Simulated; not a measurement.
# P (Cmce): further runs, part 2 of 2

The steps go on from the part before.

## Step 4: Relaxation of cell and atoms, PBE, target pressure 30 GPa, at which the enthalpy is minimised

Contents of input.yaml:

```yaml
crystal:
  lattice:
    - [1.6477431241, -5.4650377251, 0.0]
    - [1.6477431241, 5.4650377251, 0.0]
    - [0.0, 0.0, 4.54363559]
  atoms:
    - { symbol: P, position: [0.90414313, 0.09585687, 0.58881517] }
    - { symbol: P, position: [0.09585687, 0.90414313, 0.41118483] }
    - { symbol: P, position: [0.59585687, 0.40414313, 0.08881517] }
    - { symbol: P, position: [0.40414313, 0.59585687, 0.91118483] }
hamiltonian:
  xc: pbe
  pseudopotentials: { kind: paw }
kpoints:
  mp_grid: { grid: [8, 8, 6] }
scf:
  occupations: { method: fermi_dirac, width: 0.05 }
output:
  forces: true
  stress: true
  eigenvalues: true
relax:
  f_tol: 0.01
  max_steps: 40
  cell: { stress_tol: 0.05, p_target: 30.0 }
```

Potentials or basis: built-in PAW.

The run is started by

```sh
$ dft run input.yaml --threads 2 --pin off --max-ram 5632MiB --backend cpu --events-out ev --progress --plain --runs-dir out
```

What it wrote:

```text
Warning: RAYON_NUM_THREADS=2 ignored (pool sized by the plan → 2); use --threads N
Engine: dft, aarch64-unknown-linux-gnu
Pseudopotentials: kind: paw
Pseudopotential: P, paw, valence charge 5, recommended cutoff 420 eV (normal), P.paw
Functional definition: PBE
  parameter kappa = 0.804
  parameter beta = 0.06672455060314922
  exchange = pbe_x(kappa = kappa, mu = beta*pi^2/3)
  correlation = pbe_c(beta = beta)
Crystal: 4 atoms, lattice volume = 81.831 Å³
Basis set: ecut = 420 eV, 1649 PW (Γ), exchange–correlation on 80×80×64 points (8 copies of the dense FFT grid, shifted against one another)
Bands: 14, of which v1, the nominal top of the filled ones, is band 10 counted from 1 (9 counted from 0)
Symmetry: 8 space group operations
Space group: Cmce (ITA 64), of the structure as read, at distance tolerance 4.3e-5 Å
k-points: 84 of 384
Non-local potential: P, projectors of the file, l = 0: 2, l = 1: 2, l = 2: 2
PAW form: soft (Blöchl's): semilocal exchange-correlation on the pseudo side does not see the compensation charge
PAW one-centre angular grid: P, 110 points (default); XC on 64 Gauss nodes
Initial density: superposition of atomic densities (neutral atoms: chi_scale 0, normalization atom), corrected by the library's trained network
Initial wavefunctions: pseudopotential atomic-orbital guess
Functional: x = pbe(κ = 0.804, μ = 0.2195149727645171), c = pbe(β = 0.06672455060314922)
SCF iter   1: F=—  HF=-3022.675496 eV  |F-HF|=—  |Δ(HF+E_count)|=         —  Δρ=1.99e-3  dr2=2.51e-3  ethr=1.77e-3  ⟨swp⟩=7.5  Hψ=8667  notcnv=0
[... 220 lines left out ...]
  E_xc         = -255.209873
  E_vxc        = -255.699822  (∫ρ·V_xc dr)
  E_paw        = -2277.385996  (= ΣΔE_a)
  E_vpaw       = -30.130051  (= ΣTr[D̂ρ^β])
  E_aug_tail   = 0.000013  (compensation charges beyond the density's cutoff)
  E_ewald      = -890.500630
  E_smearing   = -0.008914  (= −TS)
  E_closure    = 0.000000  (closes the sum)
  Σ components = -3020.750158   (vs F -3020.750158, Δ=0.00e0)
--- Forces (eV/Å), atoms counted from 1 ---
  atom   1  P     -0.00000000    -0.00143015     0.00014964
  atom   2  P      0.00000000     0.00143015    -0.00014964
  atom   3  P      0.00000000     0.00143015     0.00014964
  atom   4  P     -0.00000000    -0.00143015    -0.00014964
  max |Σ_I F_I| component: 0.00e0 eV/Å
--- Stress (GPa, compression-positive) ---
       29.985228       0.000000       0.000000
        0.000000      29.971750       0.000000
        0.000000       0.000000      29.989396
  P = ⅓ Tr σ = 29.9821 GPa (299.821 kbar)
--- Band table (eV; the first three rows and the last of 84) ---
  k-point 0: bands = ["-4.4364", "0.7979", "3.9284", "6.6547", "6.8064", "10.2116", "10.5139", "10.7796", "12.3163", "12.5201", "16.1338", "16.3587", "16.9267", "19.3680"]
  k-point 1: bands = ["-4.1090", "1.1153", "3.5293", "4.2366", "8.4354", "9.5839", "10.5154", "11.0825", "11.8186", "13.5236", "15.9296", "17.8036", "17.8218", "18.3639"]
  k-point 2: bands = ["-3.1304", "0.7038", "2.1112", "5.1523", "5.8347", "8.5794", "11.4248", "11.9872", "13.2445", "14.7475", "15.0983", "15.6553", "17.2368", "17.9647"]
  k-point 83: bands = ["-0.3486", "-0.3486", "0.5916", "0.5916", "11.8698", "11.8698", "11.8909", "11.8909", "13.7279", "13.7279", "14.6835", "14.6835", "15.5675", "15.5675"]
--- Relaxed structure (18 steps of the walk, 14 accepted, 1 SCFs on fresh bases) ---
  F+E_penalty+E_count = -3020.75015787 eV   max|allowed force component| = 1.430e-3 eV/Å   (the final SCF, on the basis selected at the relaxed cell)
  cell:  # Å, volume = 48.8271 Å³
    - [1.5370747780824041, -4.605499121439052, 2.8184899320974425e-17]
    - [1.5370747780824041, 4.605499121439052, 2.818489932097434e-17]
    - [7.771958491727505e-17, -3.653282641705873e-32, 3.448730899817232]
  atoms:
    - { symbol: P, position: [0.8788539109357971, 0.12114608906420286, 0.5054878807922624] }
    - { symbol: P, position: [0.12114608906420286, 0.8788539109357971, 0.4945121192077378] }
    - { symbol: P, position: [0.6211460890642029, 0.3788539109357971, 0.00548788079226214] }
    - { symbol: P, position: [0.3788539109357971, 0.6211460890642029, 0.9945121192077379] }
```

Wall time 52 s (2 threads of Arm Neoverse V2, shared host); peak memory 0.4 GiB.

What came out:

- Free energy: -3020.7502 eV
- Relaxed volume: 12.21 Å³/atom
- Relaxed cell: a = 4.855 Å, b = 4.855 Å, c = 3.449 Å, α = 90.00°, β = 90.00°, γ = 143.09°
- Space group after relaxing (to 0.05 Å): Cmce (No. 64)
- Energy change on relaxing (the enthalpy is what falls): +481.2 meV/atom
- Ionic steps: 15
- Pressure after relaxing: 30.0 GPa
- Band gap on the k mesh: none (metal or under the smearing width)

Step by step:
```csv
step,energy change (eV),largest force (eV/Å),volume (Å³)
1,0.0000,0.3378,81.83
2,0.2409,0.5893,71.00
3,0.6539,0.8979,62.89
4,1.1547,1.0390,56.29
5,1.5856,0.9951,51.99
6,1.7602,0.2557,49.81
7,1.9013,0.0683,48.96
8,1.9574,0.0277,48.65
9,1.9374,0.0250,48.76
10,1.9223,0.0145,48.83
11,1.9198,0.0043,48.84
12,1.9272,0.0035,48.81
13,1.9207,0.0004,48.84
14,1.9231,0.0016,48.83
15,1.9248,0.0014,48.83
```

Final structure:
```xyz
4
Lattice="1.5371 -4.6055 0.0000 1.5371 4.6055 0.0000 0.0000 0.0000 3.4487" Properties=species:S:1:pos:R:3 pbc="T T T"
P     1.5371   -3.4896    1.7433
P     1.5371    3.4896    1.7054
P     1.5371   -1.1159    0.0189
P     1.5371    1.1159    3.4298
```

Levels at points of the mesh, in eV from the Fermi level:
```
              k point  band 7  band 8  band 9  band 10  band 11  band 12  band 13  band 14
   (0.00, 0.00, 0.00)   -3.55   -3.28   -1.75    -1.54     2.07     2.29     2.86     5.30
  (0.00, 0.00, -0.50)   -1.18   -1.18   -0.47    -0.47     1.12     1.12     2.19     2.19
  (0.00, -0.50, 0.00)   -3.53   -3.53   -1.60    -1.60    -1.02    -1.02     1.07     1.07
 (0.00, -0.50, -0.50)   -7.97   -7.97   -2.79    -2.79     0.57     0.57     6.99     6.99
 (-0.50, -0.50, 0.00)   -4.15   -4.13   -2.99    -1.16    -0.24     2.43     4.41     5.21
(-0.50, -0.50, -0.50)   -2.17   -2.17   -0.34    -0.34     0.62     0.62     1.50     1.50
```

Caveat: the volume moved by over 15 %; the plane-wave basis is chosen anew once the cell has moved, so the energies of steps on either side of that aren't comparable.

## Step 5: Overview

```csv
cell,target pressure (GPa),gap on the mesh (eV),pressure (GPa)
relaxed to 10 GPa,10,none,10.0
relaxed to 20 GPa,20,none,20.0
relaxed to 30 GPa,30,none,30.0
```

Alike in all rows: task relaxation of cell and atoms; level PBE; potentials or basis built-in PAW; no spin polarisation; k mesh 8 × 8 × 6; cutoff (eV) 420; smearing fermi-dirac 0.05 eV.

Caveats: the volume moved by over 15 %; the plane-wave basis is chosen anew once the cell has moved, so the energies of steps on either side of that aren't comparable.

Total energies depend on the potentials used, so only differences within one code and one set of settings carry meaning.
